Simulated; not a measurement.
# Te2Mo: a relaxation

Aim: relax the cell and atoms of Te2Mo.

Method: DFT PBE, scalar-relativistic, plane waves, PAW.

**Measured values to compare with.**

Refinement of the X-ray pair distribution function of a ground, Te-flux-grown powder at 300 K gives a = 3.5186 Å and c = 13.9631 Å [11]. The smallest, indirect gap was measured in three ways on crystals grown by chemical vapour transport: 0.83 ± 0.05 eV from the threshold voltages of ionic-liquid-gated flakes at 270 K, 0.88 ± 0.05 eV from the extrapolated optical absorption edge at room temperature, and 0.96 ± 0.02 eV from tunnelling band onsets at 77 K [3]. The errors stand for band tails, the unknown energy of the phonon involved and sample-to-sample scatter, respectively [3]. Cooling widens the gap, which may explain part of the higher tunnelling value. Ellipsometry on exfoliated multilayers places the A exciton at 1.062 eV [10]; this is a bound state, so it lies below the direct quasiparticle gap. At 1550 nm the refractive index is about 4.84 in-plane and 3.3 out-of-plane [10], the latter being harder to determine by this technique. Photoemission from bulk-like flakes at 30–40 K gives a valence-band splitting at K of 252 meV, larger than in the monolayer and bilayer [8]. The splitting contains both spin-orbit and interlayer coupling, so a scalar-relativistic calculation is no match for it. The hole mass fitted at K along Γ–K is 1.56 m₀, about 2.5 times the value calculated in the same paper [8]; it depends on the fit range and should be used with caution.

Room-temperature Raman spectra of commercial crystals show E₂g² at 26.9, E₁g at 119.6 (edge plane only), A₁g at 173.3 and E₂g¹ at 234.0 cm⁻¹ with 632.8 nm excitation [1]. With 488 nm excitation, A₁g is at 174.47 cm⁻¹ and the high-frequency in-plane mode, there labelled E₂g², at 235.80 cm⁻¹ [2]; the two sets thus differ by 1–2 cm⁻¹. Bands at 143.3, 183.4, 201.7 and 207.4 cm⁻¹ are assigned to second-order processes at M [1] and are not zone-centre frequencies. The silent bulk modes B₂g (40.3 cm⁻¹), E₂u (117.2 cm⁻¹) and B₁u (168.9 cm⁻¹) are derived from a force-constant fit to N-layer Raman data [4]. The infrared-active E₁u mode appears at 235 cm⁻¹ in absorption spectra taken under pressure [5]. Resistivity indicates metallization at 15 GPa [6]. Muon spin rotation finds a local field that saturates at 200 mT at low temperature, read as long-range magnetic order below about 40 K [11]. A later study concludes that the host has no intrinsic magnetic order and that the signal comes from a magnetic muonium state [7]; on that reading the field does not describe the undisturbed crystal. In a few-layer film on sapphire with Te:Mo = 1.91, the Mo 3d₅/₂ and 3d₃/₂ binding energies are 227.8 and 230.9 eV, and those of Te 3d₅/₂ and 3d₃/₂ are 572.4 and 582.8 eV [9]. The separation of the two 3d₅/₂ levels, 344.7 eV [9], does not depend on the energy reference and is the safer quantity to compare.

Sources

[1] "Polarization analysis of first- and second-order Raman scattering from MoTe$_2$ single crystal" (2016, arXiv:1612.06218)
[2] "MBE growth of 2H-MoTe2 and 1T'-MoTe2 on 3D substrates" (2017, arXiv:1705.00651)
[3] "Surface transport and band gap structure of exfoliated 2H-MoTe$_2$ crystals" (2014, arXiv:1407.1219)
[4] "Unified description of the optical phonon modes in $N$-layer MoTe$_2$" (2015, arXiv:1509.02823)
[5] "Broadband infrared study of pressure-tunable Fano resonance and metallization transition in 2H-MoTe2" (2022, doi:10.1038/s41598-022-22089-0)
[6] "Superconductivity in Weyl Semimetal Candidate MoTe2" (2015, arXiv:1508.03502)
[7] "Hydrogen-impurity induced unconventional magnetism in semiconducting molybdenum ditelluride" (2022, arXiv:2206.03051)
[8] "Direct Measurement of the Electronic Structure and band gap nature of atomic-layer-thick 2H-MoTe2" (2020, arXiv:2001.05894)
[9] "Structural and Electrical Properties of MoTe$_2$ and MoSe$_2$ Grown by Molecular Beam Epitaxy" (2016, arXiv:1603.02656)
[10] "Optical Constants of Several Multilayer Transition Metal Dichalcogenides Measured by Spectroscopic Ellipsometry in the 300–1700 nm Range: High Index, Anisotropy, and Hyperbolicity" (2022, doi:10.1021/acsphotonics.2c00433)
[11] "Magnetism in Semiconducting Molybdenum Dichalcogenides" (2017, arXiv:1711.05392)

The values used for the comparison:

From “MBE growth of 2H-MoTe2 and 1T'-MoTe2 on 3D substrates”, 2017, arxiv:1705.00651, for a bulk crystal of Te2Mo: lattice constant a 3.52085 Å; lattice constant c 13.9664 Å.

The results are compared with them further down.

### Step 1. The starting structure

Symmetry: P6_3/mmc, No. 194, hexagonal system. Conventional cell: a = 3.566 Å, b = 3.566 Å, c = 14.648 Å, α = 90.00°, β = 90.00°, γ = 120.00°. Te (site symmetry 3m) has 3 Mo at 2.73 Å as nearest neighbours. Mo (site symmetry -6m2) has 6 Te at 2.73 Å as nearest neighbours.

As a file:

```xyz
6
Lattice="3.5657 0.0000 0.0000 -1.7828 3.0879 0.0000 0.0000 0.0000 14.6478" Properties=species:S:1:pos:R:3 pbc="T T T"
Te    0.0000    2.0586    9.1962
Te    1.7828    1.0293    1.8723
Te    1.7828    1.0293    5.4516
Te    0.0000    2.0586   12.7755
Mo    0.0000    2.0586    3.6619
Mo    1.7828    1.0293   10.9858
```

Source of the structure: the Materials Project (structure only).

### Step 2. A first look at the start

The input, input.yaml:

```yaml
crystal:
  lattice:
    - [3.56565456, 0.0, 0.0]
    - [-1.78282728, 3.08794743, 0.0]
    - [0.0, 0.0, 14.64777841]
  atoms:
    - { symbol: Te, position: [0.33333333, 0.66666667, 0.62782269] }
    - { symbol: Te, position: [0.66666667, 0.33333333, 0.12782269] }
    - { symbol: Te, position: [0.66666667, 0.33333333, 0.37217731] }
    - { symbol: Te, position: [0.33333333, 0.66666667, 0.87217731] }
    - { symbol: Mo, position: [0.33333333, 0.66666667, 0.25] }
    - { symbol: Mo, position: [0.66666667, 0.33333333, 0.75] }
basis:
  ecutwfc: 420
kpoints:
  mp_grid: { grid: [6, 6, 2] }
hamiltonian:
  xc: pbe
scf:
  occupations: { method: gaussian, width: 0.1 }
output:
  forces: true
  stress: true
  eigenvalues: true
```

Started as:

```console
dft run input.yaml --threads 4 --pin off --max-ram 8192MiB --backend cpu --events-out ev --progress --plain --runs-dir out
```

The program printed, cut to the lines that bear on the results:

```text
Warning: RAYON_NUM_THREADS=4 ignored (pool sized by the plan → 4); use --threads N
[...]
Pseudopotentials: kind: paw
Pseudopotential: Te, paw, valence charge 16, recommended cutoff 420 eV (normal), Te.paw
Pseudopotential: Mo, paw, valence charge 14, recommended cutoff 420 eV (normal), Mo.paw
Functional definition: PBE
[...]
Crystal: 6 atoms, lattice volume = 161.280 Å³
Basis set: ecut = 420 eV, 3151 PW (Γ), exchange–correlation on 48×48×200 points (8 copies of the dense FFT grid, shifted against one another)
Bands: 56, of which v1, the nominal top of the filled ones, is band 46 counted from 1 (45 counted from 0)
Symmetry: 24 space group operations
Space group: P63/mmc (ITA 194), of the structure as read, at distance tolerance 5.4e-5 Å
k-points: 14 of 72
[...]
SCF iter   1: F=—  HF=-37833.454900 eV  |F-HF|=—  |Δ(HF+E_count)|=         —  Δρ=4.18e-3  dr2=1.03e-2  ethr=1.77e-3  ⟨swp⟩=7.1  Hψ=2998  notcnv=0
[...]
SCF iter   7: F=-37833.466880 eV  HF=-37833.466880 eV  |F-HF|=2.26e-8  |Δ(HF+E_count)|=   4.17e-7  Δρ=4.95e-6  dr2=8.21e-8  ethr=1.09e-10  ⟨swp⟩=7.4  Hψ=2927  notcnv=0
[...]
SCF converged after 7 iterations
Free energy (F): -37833.466880 eV
[...]
E sigma→0 (E₀):  -37833.466880 eV
Fermi energy:    11.616874 eV
[...]
--- Forces (eV/Å), atoms counted from 1 ---
  atom   1  Te    -0.00000000     0.00000000    -0.19306529
  atom   2  Te     0.00000000    -0.00000000    -0.19306529
  atom   3  Te    -0.00000000    -0.00000000     0.19306529
  atom   4  Te    -0.00000000     0.00000000     0.19306529
  atom   5  Mo    -0.00000000     0.00000000     0.00000000
  atom   6  Mo    -0.00000000    -0.00000000    -0.00000000
[...]
--- Stress (GPa, compression-positive) ---
        0.260833       0.000000      -0.000000
        0.000000       0.260833       0.000000
       -0.000000       0.000000       1.739668
  P = ⅓ Tr σ = 0.7538 GPa (7.538 kbar)
--- Band table (eV; the first three rows and the last of 14) ---
[...]
```

It took 1.1 s on 4 threads of Intel Xeon Platinum 8488C (Sapphire Rapids), shared host; peak memory 0.63 GiB.

From the probe: pressure 0.8 GPa, largest force 0.19 eV/Å, gap on this mesh 0.95 eV. The gap decides the next run's mesh: 12×12×2 points and a smearing of 0.02 eV.

(Part 1 of 2 ends here.)
